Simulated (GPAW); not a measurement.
A calculation with GPAW 26.7.0 of Mg2Ge (ASE script, structure typed inline):

run.py

```python
from ase import Atoms
from ase.dft.bandgap import bandgap
from ase.io import write
from ase.units import Bohr, GPa
from gpaw import GPAW, PW
from gpaw.elf import elf_from_dft_calculation

atoms = Atoms(['Ge', 'Mg', 'Mg'],
              cell=[[0.0, 3.189, 3.189],
                    [3.189, 0.0, 3.189],
                    [3.189, 3.189, 0.0]],
              scaled_positions=[[0.0, 0.0, 0.0],
                                [0.75, 0.75, 0.75],
                                [0.25, 0.25, 0.25]],
              pbc=True)

calc = GPAW(mode=PW(800),
            xc='PBE',
            kpts={'size': (7, 7, 7), 'gamma': True},
            occupations={'name': 'fermi-dirac', 'width': 0.05},
            nbands=22,
            convergence={'density': 1e-05, 'energy': 1e-05},
            maxiter=150,
            txt='gpaw.txt')
atoms.calc = calc
energy = atoms.get_potential_energy()
forces = atoms.get_forces()
stress = atoms.get_stress()
calc.write('gs.gpw')
write('result.traj', atoms)
print(f'Energy: {energy:.6f} eV')
print('Forces (eV/A):')
print(forces.round(4))
print('Stress (GPa):', (stress / GPa).round(3))
print('Fermi level:', round(calc.get_fermi_level(), 4), 'eV')
print(f'Gap: {bandgap(calc)[0]:.4f} eV, direct: {bandgap(calc, direct=True)[0]:.4f} eV')

# fields on the real-space grid
write('density.cube', atoms, data=calc.get_pseudo_density() * Bohr**3)
write('potential.cube', atoms, data=calc.get_electrostatic_potential())
write('elf.cube', atoms, data=elf_from_dft_calculation(calc).data)
```

Potentials or basis: GPAW PAW data sets (gpaw-data 1.2.1), pw.

Command:

```console
$ OMP_NUM_THREADS=1 python run.py
```

Task: Write the same calculation in another form: native input, Cartesian positions.

Result: As run:

The input run.py:

```python
from ase.io import read
from gpaw import PW
from gpaw.dft import DFT

atoms = read('Mg2Ge.xyz')

dft = DFT(atoms,
          mode=PW(800),
          xc='PBE',
          kpts={'size': (7, 7, 7), 'gamma': True},
          occupations={'name': 'fermi-dirac', 'width': 0.05},
          nbands=22,
          convergence={'density': 1e-05, 'energy': 1e-05},
          maxiter=150,
          txt='gpaw.txt')
print(f'Energy: {dft.calculate_energy():.6f} eV')
print('Forces (eV/A):')
print(dft.calculate_forces().round(4))
print('Stress (eV/A^3):', dft.calculate_stress().round(6))
dft.write_gpw_file('gs.gpw')
```

File Mg2Ge.xyz:

```xyz
3
Lattice="0.0000000000 3.1890000000 3.1890000000 3.1890000000 0.0000000000 3.1890000000 3.1890000000 3.1890000000 0.0000000000" Properties=species:S:1:pos:R:3 pbc="T T T"
Ge     0.0000000000      0.0000000000      0.0000000000
Mg     4.7835000000      4.7835000000      4.7835000000
Mg     1.5945000000      1.5945000000      1.5945000000
```

Potentials or basis: GPAW PAW data sets (gpaw-data 1.2.1), pw.

The run is started by

```sh
$ OMP_NUM_THREADS=1 python run.py
```

Both were run:

|  | ASE script, structure typed inline | native input, Cartesian positions |
| --- | --- | --- |
| Pressure | 1.1 GPa | 1.1 GPa |
| Band gap on the k mesh | 0.27 eV, indirect (least direct gap 1.08 eV) | 0.27 eV, indirect (least direct gap 1.08 eV) |

Keys that steer only the numerical path or the files written may differ.

Caveat: an odd mesh through Γ misses points on the zone boundary, where band edges often lie.

Timing: of two timed runs behind this (PBE single point; inputs of 3 atoms), the shorter needed 30 s of wall time and the longer 31 s, on one thread of Arm Neoverse V1. The hosts were shared, so the times are rough.
